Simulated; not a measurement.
**How far is PAW off for CdAg?**

```
Cd Ag
1.0
     3.35272    0.00000    0.00000
     0.00000    3.35272    0.00000
     0.00000    0.00000    3.35272
Cd Ag
1 1
Direct
  0.50000 0.50000 0.50000
  0.00000 0.00000 0.00000
```

Atoms are numbered in the order listed.

The conventional cell has a = 3.353 Å, b = 3.353 Å, c = 3.353 Å, α = 90.00°, β = 90.00°, γ = 90.00°. Cd (atom 1) is surrounded by 8 Ag at 2.90 Å. Ag (atom 2) is surrounded by 8 Cd at 2.90 Å.

Structure from Materials Project entry mp-2642 (possibly hypothetical), not relaxed further.

Levels of theory: DFT, r2SCAN, PAW with the program's default frozen-core files, scalar-relativistic; DFT, r2SCAN, all-electron PAW with datasets made for the crystal, scalar-relativistic; DFT, r2SCAN, all-electron LAPW, scalar-relativistic.

For PAW: a Γ-centred 11×11×11 k mesh, Fermi–Dirac smearing of 0.05 eV, cutoff 500 eV, no spin polarisation; the PAW files were made with PBE, and the program remakes their frozen cores for this functional. The crystal-made all-electron datasets (AE datasets) take a cutoff of 260 eV at this cell. LAPW targets a basis error of 1 meV/atom. The runs share mesh, smearing and spin set-up. Plane-wave (PAW) pressures include the program's estimate of the Pulay term.

Stress and pressure are positive in compression.

Levels count from the Fermi level.

```tsv
quantity	PAW	AE datasets	LAPW
pressure (GPa)	-0.69	-0.64	-0.67
highest filled level at X (eV)	-2.972	-2.970	-2.969
lowest empty level at X (eV)	10.661	10.669	10.671
highest filled level at Γ (eV)	-4.560	-4.559	-4.558
lowest empty level at Γ (eV)	5.316	5.314	5.315
highest filled level at R (eV)	-4.290	-4.289	-4.288
lowest empty level at R (eV)	2.665	2.670	2.672
```

PAW's pressure differs from the LAPW value by -0.03 GPa.

Cost: 3 timed runs behind this (inputs of 2 atoms) needed 21 to 38 s of wall time each, on one thread of Arm Neoverse V1. Launch command: `dft run input.yaml --threads 1 --pin off --max-ram 2048MiB --backend cpu --events-out ev --progress --plain --runs-dir out`. The hosts were shared, so the times are rough. The program was a development build.
